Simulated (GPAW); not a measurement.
Crystal: CrBr2.

```xyz
3
Lattice="3.7447 -1.8311 0.0000 3.7447 1.8311 0.0000 -0.7268 0.0000 6.4659" Properties=species:S:1:pos:R:3 pbc="T T T"
Br    2.0956    0.0000    4.9579
Br    4.6669    0.0000    1.5080
Cr    0.0000    0.0000    0.0000
```

The cell is a database's computed one.

Base run:

| Quantity | Value |
| --- | --- |
| Program | GPAW 26.7.0 |
| Functional | r2SCAN |
| Potentials or basis | GPAW PAW data sets (gpaw-data 1.2.1) |
| Cutoff | 600 eV |
| Basis | pw |
| k mesh | 5 × 5 × 3 |
| Occupations | fermi-dirac, width 0.05 eV |
| Spin | collinear spin, ferromagnetic start |
| Starting moments | [0.0, 0.0, 3.0] μB |

Its results: band gap on the k mesh 1.07 eV, indirect (least direct gap 1.20 eV); pressure -0.7 GPa; net moment 4.00 μB per cell; site moments Br -0.03; Cr +3.53 μB; largest force 0.062 eV/Å.

The run is repeated on the same cell with these changes: functional from r2SCAN to LDA; potentials or basis from GPAW PAW data sets (gpaw-data 1.2.1) to the program's PAW data sets (release 1.2.1) made for this functional. What comes out?

Band gap on the k mesh 0.35 eV, indirect (least direct gap 0.50 eV); pressure -4.2 GPa; net moment 4.00 μB per cell; site moments Br -0.02; Cr +3.45 μB; largest force 0.559 eV/Å.

Caveats: the PAW data sets were made with another functional, which shifts forces and pressure a little (some runs); the mesh misses the band edges, which the band path finds closer together (some runs).

Not every run made on this cell is shown here.

Wall-clock times with 3 atoms in the input: r2SCAN band structure, 3.1 min on 4 MPI ranks of Arm Neoverse V1; LDA band structure, 7.1 min on one thread of Intel Xeon at 2.5 GHz (Skylake/Cascade Lake). Each time covers all that its run computed. The hosts were shared, so the times are rough.
